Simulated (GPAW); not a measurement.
# SiC (Moissanite 3C) (F-43m) in GPAW: a series of runs

Runs on SiC (Moissanite 3C). Level: PBE. Tasks: single point.

Everything below comes from runs of GPAW 26.7.0. Logs are shortened: lines on timing, memory, paths and dates and some standing lists are left out, and cuts for length are marked. The log counts tension as positive stress, the text compression.

**Experimental background.**

From “Insight into the structural, elastic and electronic properties of a new orthorhombic 6O-SiC polytype”, 2020, pmc:7200658, for a bulk crystal of SiC: band gap 2.4 eV (indirect).

The results are compared with them further down.

## (1) The crystal as given

It takes space group F-43m (No. 216, cubic). Conventional cell: a = 4.358 Å, b = 4.358 Å, c = 4.358 Å, α = 90.00°, β = 90.00°, γ = 90.00°. Si (site symmetry -43m) is surrounded by 4 C at 1.89 Å. C (site symmetry -43m) has 4 Si at 1.89 Å as nearest neighbours.

## (2) Single point, PBE

run.py

```python
from ase.dft.bandgap import bandgap
from ase.io import read, write
from ase.units import GPa
from gpaw import GPAW, PW

atoms = read('SiC.xyz')

calc = GPAW(mode=PW(800),
            xc='PBE',
            kpts={'size': (10, 10, 10), 'gamma': True},
            occupations={'name': 'methfessel-paxton', 'order': 0, 'width': 0.024},
            nbands=11,
            convergence={'density': 1e-05, 'energy': 1e-05},
            maxiter=150,
            txt='gpaw.txt')
atoms.calc = calc
energy = atoms.get_potential_energy()
forces = atoms.get_forces()
stress = atoms.get_stress()
calc.write('gs.gpw')
write('result.traj', atoms)
print(f'Energy: {energy:.6f} eV')
print('Forces (eV/A):')
print(forces.round(4))
print('Stress (GPa):', (stress / GPa).round(3))
print('Fermi level:', round(calc.get_fermi_level(), 4), 'eV')
print(f'Gap: {bandgap(calc)[0]:.4f} eV, direct: {bandgap(calc, direct=True)[0]:.4f} eV')
```

SiC.xyz

```xyz
2
Lattice="0.0000000000 2.1790000000 2.1790000000 2.1790000000 0.0000000000 2.1790000000 2.1790000000 2.1790000000 0.0000000000" Properties=species:S:1:pos:R:3 pbc="T T T"
Si     0.0000000000      0.0000000000      0.0000000000
C      3.2685000000      3.2685000000      3.2685000000
```

Potentials or basis: GPAW PAW data sets (gpaw-data 1.2.1), pw.

The run is started by

```
$ OMP_NUM_THREADS=1 python run.py
```

gpaw.txt:

```text
__  _  _
 | _ |_)|_||  |
 |__||  | ||/\| - 26.7.0

Input parameters:
  mode=PW(ecut=800.0),
  convergence={'density': 1e-05, 'energy': 1e-05},
  kpts=MonkhorstPack(size=(10, 10, 10), gamma=True),
  maxiter=150,
  nbands=11,
  occupations=Occupations(name='methfessel-paxton', order=0, width=0.024),
  xc=XC(name='PBE')

Diagonalizing LCAO Hamiltonian
Converting LCAO to pw mode

                 C

       Si

Atoms  # Å, Bohr magnetons
|   | symbol |        x |        y |        z |    initial magnetic moments |
|---|--------|----------|----------|----------|-----------------------------|
| 0 |     Si | 0.000000 | 0.000000 | 0.000000 | ( 0.0000,  0.0000,  0.0000) |
| 1 |      C | 3.268500 | 3.268500 | 3.268500 | ( 0.0000,  0.0000,  0.0000) |

Unit cell  # Å
| periodic |        x |        y |        z |  lengths |    angles |
|----------|----------|----------|----------|----------|-----------|
|      yes | 0.000000 | 2.179000 | 2.179000 | 3.081571 | 60.000000 |
|      yes | 2.179000 | 0.000000 | 2.179000 | 3.081571 | 60.000000 |
|      yes | 2.179000 | 2.179000 | 0.000000 | 3.081571 | 60.000000 |

Number of symmetries: 24
Symmetry operations  # r_c * U_cc + t_c -> r_c
|    | kind |            matrix            |
|----|------|------------------------------|
|  0 |  E   |  1, 0, 0,  0, 1, 0,  0, 0, 1 |
|  1 |  σ   |  1, 0, 0,  0, 0, 1,  0, 1, 0 |
|  2 |  σ   |  1, 0,-1,  0, 1,-1,  0, 0,-1 |
|  3 |  C3  |  1, 0,-1,  0, 0,-1,  0, 1,-1 |
|  4 |  C3  |  1,-1, 0,  0,-1, 1,  0,-1, 0 |
|  5 |  σ   |  1,-1, 0,  0,-1, 0,  0,-1, 1 |
|  6 |  σ   |  0, 1, 0,  1, 0, 0,  0, 0, 1 |
|  7 |  C3  |  0, 1, 0,  0, 0, 1,  1, 0, 0 |
|  8 |  C2  |  0, 1,-1,  1, 0,-1,  0, 0,-1 |
|  9 |  S4  |  0, 1,-1,  0, 0,-1,  1, 0,-1 |
| 10 |  C3  |  0, 0, 1,  1, 0, 0,  0, 1, 0 |
| 11 |  σ   |  0, 0, 1,  0, 1, 0,  1, 0, 0 |
| 12 |  S4  |  0, 0,-1,  1, 0,-1,  0, 1,-1 |
| 13 |  C3  |  0, 0,-1,  0, 1,-1,  1, 0,-1 |
| 14 |  S4  |  0,-1, 1,  1,-1, 0,  0,-1, 0 |
| 15 |  C2  |  0,-1, 1,  0,-1, 0,  1,-1, 0 |
| 16 |  C3  |  0,-1, 0,  1,-1, 0,  0,-1, 1 |
| 17 |  S4  |  0,-1, 0,  0,-1, 1,  1,-1, 0 |
| 18 |  S4  | -1, 1, 0, -1, 0, 1, -1, 0, 0 |
| 19 |  C3  | -1, 1, 0, -1, 0, 0, -1, 0, 1 |
| 20 |  C3  | -1, 0, 1, -1, 1, 0, -1, 0, 0 |
| 21 |  S4  | -1, 0, 1, -1, 0, 0, -1, 1, 0 |
| 22 |  σ   | -1, 0, 0, -1, 1, 0, -1, 0, 1 |
| 23 |  C2  | -1, 0, 0, -1, 0, 1, -1, 1, 0 |

BZ-sampling:
  Number of BZ points: 1000
  Number of IBZ points: 47

  Monkhorst-Pack size: [10, 10, 10]
  Monkhorst-Pack shift: [0.05, 0.05, 0.05]

K-points  # in reciprocal-cell coordinates
|     |                                coordinates |     weight |
|-----|--------------------------------------------|------------|
|   0 | (  0.00000000,   0.00000000,   0.00000000) | 0.00100000 |
|   1 | (  0.10000000,   0.10000000,   0.00000000) | 0.00600000 |
|   2 | (  0.10000000,   0.10000000,   0.10000000) | 0.00800000 |
|   3 | (  0.20000000,   0.10000000,   0.10000000) | 0.01200000 |
|   4 | (  0.20000000,   0.20000000,   0.00000000) | 0.00600000 |
|   5 | (  0.20000000,   0.20000000,   0.10000000) | 0.02400000 |
|   6 | (  0.20000000,   0.20000000,   0.20000000) | 0.00800000 |
|   7 | (  0.30000000,   0.20000000,   0.10000000) | 0.02400000 |
|   8 | (  0.30000000,   0.20000000,   0.20000000) | 0.02400000 |
|   9 | (  0.30000000,   0.30000000,   0.00000000) | 0.00600000 |
| ... |                                            |            |
|  46 | (  0.50000000,   0.50000000,   0.50000000) | 0.00400000 |

Plane wave coefficients: 1090
Cutoff: 800.0 eV

Spin-components: 1 (collinear spins)
Bands:           11
Projectors:      10
Spin-degeneracy: 2
Datatype:        complex128

Parallelization:
  kpt:    1
  domain: 1
  band:   1

Density:
  Valence electrons: 8.0
  Components: 1
  Grid points: [21 21 21]
  Charge: 0.0  # |e|

Potential:
  Grid points: [21 21 21]

species:
  Si:
    name:    Silicon
    Z:       14.0
    valence: 4
    core:    10
    charge:  0.0  # [|e|]
    compensation charges:
      type: gauss
      rc: 0.33  # [Å]
      lmax: 2
    cutoffs:
      filter: 1.86  # [Å]
      core: 2.06  # [Å]
    projectors
    | kind |    occ | energy [eV] | rcut [Å] |
    |------|--------|-------------|----------|
    |   3s |  2.000 |     -10.812 |    1.058 |
    |   3p |  2.000 |      -4.081 |    1.058 |
    |    s |        |      16.399 |    1.058 |
    |    p |        |      23.130 |    1.058 |
    |    d |        |       0.000 |    1.058 |

    Using partial waves for Si as LCAO basis

  C:
    name:    Carbon
    Z:       6.0
    valence: 4
    core:    2
    charge:  0.0  # [|e|]
    compensation charges:
      type: gauss
      rc: 0.20  # [Å]
      lmax: 2
    cutoffs:
      filter: 1.14  # [Å]
      core: 1.14  # [Å]
    projectors
    | kind |    occ | energy [eV] | rcut [Å] |
    |------|--------|-------------|----------|
    |   2s |  2.000 |     -13.751 |    0.635 |
    |   2p |  2.000 |      -5.284 |    0.635 |
    |    s |        |      13.461 |    0.635 |
    |    p |        |      21.927 |    0.635 |
    |    d |        |       0.000 |    0.635 |

    Using partial waves for C as LCAO basis

Reference energy: -8913.972366  # eV

eigensolver:
  PPCG
  Converge bands: occupied
  niter=2

density mixing:
  MSR1-Mixer
  Pratt-step length: 0.05
  Maximum mixing coefficient: 0.75
  Old densities: 10
  SVD Regularization: 0.005
  Good broyden scale: 1.0
  Trust region scale: 1.0
  Backstep threshold: 4.0
  History deletion threshold: 6.0
  Fourier metric: weight=20.0, sigma=0.015

occupation numbers:
  Methfessel-Paxton:
    width: 0.0240  # eV
    order: 0

poisson solver:
  ecut: 6400.0  # eV

xc functional:
  name: PBE with 2 nearest neighbor stencil

convergence criteria:
[... 6 lines left out ...]
|iter     | |      energy | eigst |  dens |
|---------|-|-------------|-------|-------|
|iter:   1| |  -16.600380 | -0.14 |       |
|iter:   2| |  -16.224167 | -2.40 | -0.56 |
|iter:   3| |  -14.971365 | -0.86 | -0.61 |
|iter:   4| |  -14.976867 | -2.91 | -1.32 |
|iter:   5| |  -14.980123 | -3.44 | -1.68 |
|iter:   6| |  -14.980190 | -5.39 | -2.69 |
|iter:   7| |  -14.980196c| -6.57 | -3.26 |
|iter:   8| |  -14.980196c| -8.21c| -4.13 |
|iter:   9| |  -14.980196c| -8.47c| -5.07c|

Converged in 9 steps
Energy contributions relative to reference atoms: (reference = -8913.972366)

Energy contributions:
  Kinetic:          16.218554
  Coulomb:         -13.664417
  Zero:             -0.014558
  External:          0.000000
  Xc:              -17.519776
  Entropy:          -0.000000
  Spinorbit:         0.000000
  ----------------------------
  Free energy:     -14.980196
  Extrapolated:    -14.980196

dipole moment: (-8.058132, -8.058132, -8.058132)  # |e|*Ang

Fermi level: 9.438
Eigenvalues  # (at kpt = [0.000, 0.000, 0.000])
| band index |      eig [eV] | occ [0-2] |
|------------|---------------|-----------|
|          0 |        -7.165 |     2.000 |
|          1 |         8.249 |     2.000 |
|          2 |         8.249 |     2.000 |
|          3 |         8.249 |     2.000 |
|          4 |        14.507 |     0.000 |
|          5 |        15.550 |     0.000 |
|          6 |        15.550 |     0.000 |
|          7 |        15.550 |     0.000 |
|          8 |        22.761 |     0.000 |
|          9 |        22.762 |     0.000 |
|         10 |        24.741 |     0.000 |

Gap: 1.349 eV
Transition (v -> c):
  (s=0, k=0, n=3, [0.00, 0.00, 0.00]) -> (s=0, k=41, n=4, [0.50, 0.50, 0.00])
Direct/indirect transitions are different
Direct gap: 4.542 eV
Transition at: (s=0, k=41, n=3, [0.50, 0.50, 0.00])

Forces  # eV/Ang
|        x |       y |        z |
|----------|---------|----------|
| -0.00000 | 0.00000 | -0.00000 |  # Si   0
|  0.00000 | 0.00000 | -0.00000 |  # C    1

Stress tensor  # eV/Ang^3
|         x |         y |         z |
|-----------|-----------|-----------|
| -0.028154 |  0.000000 | -0.000000 |
|  0.000000 | -0.028154 | -0.000000 |
| -0.000000 | -0.000000 | -0.028154 |

# Writing to gs.gpw (mode='')
```

It took 9.9 s on 1 thread of Intel Xeon Platinum 8488C (Sapphire Rapids), shared host; peak memory 0.15 GiB.

Results:

```
Free energy            : -14.9802 eV
Pressure               : 4.5 GPa
Band gap on the k mesh : 1.35 eV, indirect (least direct gap 4.54 eV)
```

Levels at points of the mesh, in eV from the valence-band top:
```
           k point  band 1  band 2  band 3  band 4  band 5  band 6  band 7
(0.00, 0.00, 0.00)  -15.41    0.00    0.00    0.00    6.26    7.30    7.30
(0.50, 0.50, 0.00)  -10.40   -7.80   -3.19   -3.19    1.35    4.31   14.03
(0.50, 0.50, 0.50)  -11.85   -8.55   -1.05   -1.05    5.43    7.22    7.22
```

## (3) Single point, PBE

Edit run.py of step 2 so:

```diff
@@ -1,3 +1,4 @@
+from ase import Atoms
 from ase.dft.bandgap import bandgap
-from ase.io import read, write
+from ase.io import write
 from ase.units import GPa
@@ -5,3 +6,9 @@
 
-atoms = read('SiC.xyz')
+atoms = Atoms(['Si', 'C'],
+              cell=[[0.0, 2.179, 2.179],
+                    [2.179, 0.0, 2.179],
+                    [2.179, 2.179, 0.0]],
+              scaled_positions=[[0.0, 0.0, 0.0],
+                                [0.75, 0.75, 0.75]],
+              pbc=True)
 
@@ -10,3 +17,3 @@
             kpts={'size': (10, 10, 10), 'gamma': True},
-            occupations={'name': 'methfessel-paxton', 'order': 0, 'width': 0.024},
+            occupations={'name': 'methfessel-paxton', 'order': 0, 'width': 0.025},
             nbands=11,
```

Potentials or basis: GPAW PAW data sets (gpaw-data 1.2.1), pw.

The run is started by

```
$ OMP_NUM_THREADS=1 python run.py
```

gpaw.txt:

```text
__  _  _
 | _ |_)|_||  |
 |__||  | ||/\| - 26.7.0

Input parameters:
  mode=PW(ecut=800.0),
  convergence={'density': 1e-05, 'energy': 1e-05},
  kpts=MonkhorstPack(size=(10, 10, 10), gamma=True),
  maxiter=150,
  nbands=11,
  occupations=Occupations(name='methfessel-paxton', order=0, width=0.025),
  xc=XC(name='PBE')

Diagonalizing LCAO Hamiltonian
Converting LCAO to pw mode

                 C

       Si

Atoms  # Å, Bohr magnetons
|   | symbol |        x |        y |        z |    initial magnetic moments |
|---|--------|----------|----------|----------|-----------------------------|
| 0 |     Si | 0.000000 | 0.000000 | 0.000000 | ( 0.0000,  0.0000,  0.0000) |
| 1 |      C | 3.268500 | 3.268500 | 3.268500 | ( 0.0000,  0.0000,  0.0000) |

Unit cell  # Å
| periodic |        x |        y |        z |  lengths |    angles |
|----------|----------|----------|----------|----------|-----------|
|      yes | 0.000000 | 2.179000 | 2.179000 | 3.081571 | 60.000000 |
[... 182 lines left out ...]
  Zero:             -0.014558
  External:          0.000000
  Xc:              -17.519776
  Entropy:          -0.000000
  Spinorbit:         0.000000
  ----------------------------
  Free energy:     -14.980196
  Extrapolated:    -14.980196

dipole moment: (-8.058132, -8.058132, -8.058132)  # |e|*Ang

Fermi level: 9.437
Eigenvalues  # (at kpt = [0.000, 0.000, 0.000])
| band index |      eig [eV] | occ [0-2] |
|------------|---------------|-----------|
|          0 |        -7.165 |     2.000 |
|          1 |         8.249 |     2.000 |
|          2 |         8.249 |     2.000 |
|          3 |         8.249 |     2.000 |
|          4 |        14.507 |     0.000 |
|          5 |        15.550 |     0.000 |
|          6 |        15.550 |     0.000 |
|          7 |        15.550 |     0.000 |
|          8 |        22.761 |     0.000 |
|          9 |        22.762 |     0.000 |
|         10 |        24.741 |     0.000 |

Gap: 1.349 eV
Transition (v -> c):
  (s=0, k=0, n=3, [0.00, 0.00, 0.00]) -> (s=0, k=41, n=4, [0.50, 0.50, 0.00])
Direct/indirect transitions are different
Direct gap: 4.542 eV
Transition at: (s=0, k=41, n=3, [0.50, 0.50, 0.00])

Forces  # eV/Ang
|        x |       y |        z |
|----------|---------|----------|
|  0.00000 | 0.00000 | -0.00000 |  # Si   0
| -0.00000 | 0.00000 | -0.00000 |  # C    1

Stress tensor  # eV/Ang^3
|         x |         y |         z |
|-----------|-----------|-----------|
| -0.028154 | -0.000000 |  0.000000 |
| -0.000000 | -0.028154 |  0.000000 |
|  0.000000 |  0.000000 | -0.028154 |

# Writing to gs.gpw (mode='')
```

Run time: 9.7 s. Hardware: 1 thread of Intel Xeon Platinum 8488C (Sapphire Rapids), shared host; peak memory 0.15 GiB.

Results:

| Quantity | Value |
| --- | --- |
| Free energy | -14.9802 eV |
| Pressure | 4.5 GPa |
| Band gap on the k mesh | 1.35 eV, indirect (least direct gap 4.54 eV) |

## (4) Single point, PBE

run.py

```python
from ase.dft.bandgap import bandgap
from ase.io import read, write
from ase.units import GPa
from gpaw import GPAW, PW

atoms = read('POSCAR')

calc = GPAW(mode=PW(800),
            xc='PBE',
            kpts={'size': (10, 10, 10), 'gamma': True},
            occupations={'name': 'methfessel-paxton', 'order': 0, 'width': 0.026000000000000002},
            nbands=11,
            convergence={'density': 1e-05, 'energy': 1e-05},
            maxiter=150,
            txt='gpaw.txt')
atoms.calc = calc
energy = atoms.get_potential_energy()
forces = atoms.get_forces()
stress = atoms.get_stress()
calc.write('gs.gpw')
write('result.traj', atoms)
print(f'Energy: {energy:.6f} eV')
print('Forces (eV/A):')
print(forces.round(4))
print('Stress (GPa):', (stress / GPa).round(3))
print('Fermi level:', round(calc.get_fermi_level(), 4), 'eV')
print(f'Gap: {bandgap(calc)[0]:.4f} eV, direct: {bandgap(calc, direct=True)[0]:.4f} eV')
```

POSCAR

```
SiC
1.0
    0.0000000000      2.1790000000      2.1790000000
    2.1790000000      0.0000000000      2.1790000000
    2.1790000000      2.1790000000      0.0000000000
Si C
1 1
Direct
    0.0000000000      0.0000000000      0.0000000000
    0.7500000000      0.7500000000      0.7500000000
```

The run is started by

```
$ OMP_NUM_THREADS=1 python run.py
```

It took 9.6 s on 1 thread of Intel Xeon Platinum 8488C (Sapphire Rapids), shared host; peak memory 0.15 GiB.

Results (log left out):

```yaml
Free_energy: -14.9802 eV
Pressure: 4.5 GPa
Band_gap_on_the_k_mesh: 1.35 eV, indirect (least direct gap 4.54 eV)
```

Levels at points of the mesh, in eV from the valence-band top:
| k point | band 1 | band 2 | band 3 | band 4 | band 5 | band 6 | band 7 |
| --- | --- | --- | --- | --- | --- | --- | --- |
| (0.00, 0.00, 0.00) | -15.41 | 0.00 | 0.00 | 0.00 | 6.26 | 7.30 | 7.30 |
| (0.50, 0.50, 0.00) | -10.40 | -7.80 | -3.19 | -3.19 | 1.35 | 4.31 | 14.03 |
| (0.50, 0.50, 0.50) | -11.85 | -8.55 | -1.05 | -1.05 | 5.43 | 7.22 | 7.22 |

## (5) Summary

| smearing | gap on the mesh (eV) | pressure (GPa) |
| --- | --- | --- |
| gaussian 0.024 eV | 1.35 | 4.5 |
| gaussian 0.025 eV | 1.35 | 4.5 |
| gaussian 0.026 eV | 1.35 | 4.5 |

Alike in all rows: task single point; level PBE; potentials or basis GPAW PAW data sets (gpaw-data 1.2.1), pw; no spin polarisation; cell as given; k mesh 10 × 10 × 10; cutoff (eV) 800.

On the cell as given the gap runs from 1.35 eV (PBE) to 1.35 eV (PBE).

Absolute energies hang on the potentials; compare differences alone.

## (6) How close it comes

Step 2. Against the measured gap of SiC, 2.4 eV (indirect; quoted in “Insight into the structural, elastic and electronic properties of a new orthorhombic 6O-SiC polytype”, 2020, pmc:7200658), the calculated 1.35 eV is off by -1.05 eV. The value is that of PBE on a finite k mesh, which can miss the band edges, without temperature or zero-point motion. Semilocal functionals fall short of measured gaps as a rule.

Step 3. Measured gap of SiC: 2.4 eV (indirect; quoted in “Insight into the structural, elastic and electronic properties of a new orthorhombic 6O-SiC polytype”, 2020, pmc:7200658). This calculation gives 1.35 eV (-1.05 eV). The value is that of PBE on a finite k mesh, which can miss the band edges, without temperature or zero-point motion. Semilocal functionals fall short of measured gaps as a rule.

Step 4. Against the measured gap of SiC, 2.4 eV (indirect; quoted in “Insight into the structural, elastic and electronic properties of a new orthorhombic 6O-SiC polytype”, 2020, pmc:7200658), the calculated 1.35 eV is off by -1.05 eV. The value is that of PBE on a finite k mesh, which can miss the band edges, without temperature or zero-point motion. Semilocal functionals fall short of measured gaps as a rule.
